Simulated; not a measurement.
VSe2:

```
Se V
1.0
     3.35500    0.00000    0.00000
    -1.67750    2.90552    0.00000
     0.00000    0.00000    6.13400
Se V
2 1
Direct
  0.66667 0.33333 0.75000
  0.33333 0.66667 0.25000
  0.00000 0.00000 0.00000
```

| Property | Result |
| --- | --- |
| Program | unnamed code |
| Task | relaxation of cell and atoms |
| Functional | r2SCAN |
| Dispersion | D4 |
| Potentials or basis | built-in PAW |
| Cutoff | 500 eV (not typed: the program's choice for these potentials) |
| k mesh | 9 × 9 × 5 |
| Occupations | fermi-dirac, width 0.05 eV |
| Spin | collinear spin, ferromagnetic start |
| Starting moments | [0.0, 0.0, 2.0] μB |

At the start: volume 19.93 Å³/atom.

Task: Where does the relaxation end?

Result: It ends after 5 steps and the volume is 20.73 Å³/atom (+4.0 %); space group P-3m1 (No. 164, to 0.05 Å); moment 1.06 μB per cell.

The path:
| step | energy change (eV) | largest force (eV/Å) | volume (Å³) |
| --- | --- | --- | --- |
| 1 | 0.0000 | 0.1689 | 59.79 |
| 2 | -0.0079 | 0.2215 | 64.02 |
| 3 | -0.0201 | 0.0095 | 62.25 |
| 4 | -0.0201 | 0.0006 | 62.18 |
| 5 | -0.0207 | 0.0007 | 62.18 |

Final structure:
```
Se V
1.0
     3.41168    0.00000    0.00000
    -1.70584    2.95460    0.00000
     0.00000    0.00000    6.16867
Se V
2 1
Direct
  0.66667 0.33333 0.75222
  0.33333 0.66667 0.24778
  0.00000 0.00000 0.00000
```

Caveat: the magnetic or orbital state may not be the lowest; the plane-wave basis is chosen anew once the cell has moved, so the energies of steps on either side of that aren't comparable; the PAW data sets come from PBE, with cores solved anew for the run's functional, which leaves a small shift of forces and pressure.

Time and hardware: the r2SCAN+D4 cell relaxation behind this (3 atoms in its input) needed 80 s of wall time on 2 threads of Arm Neoverse V2, with a peak memory of 0.61 GiB. The command was `dft run input.yaml --threads 2 --pin off --max-ram 5120MiB --backend cpu --events-out ev --progress --plain --runs-dir out`. The host was shared, so the time is rough. The program was a development build.
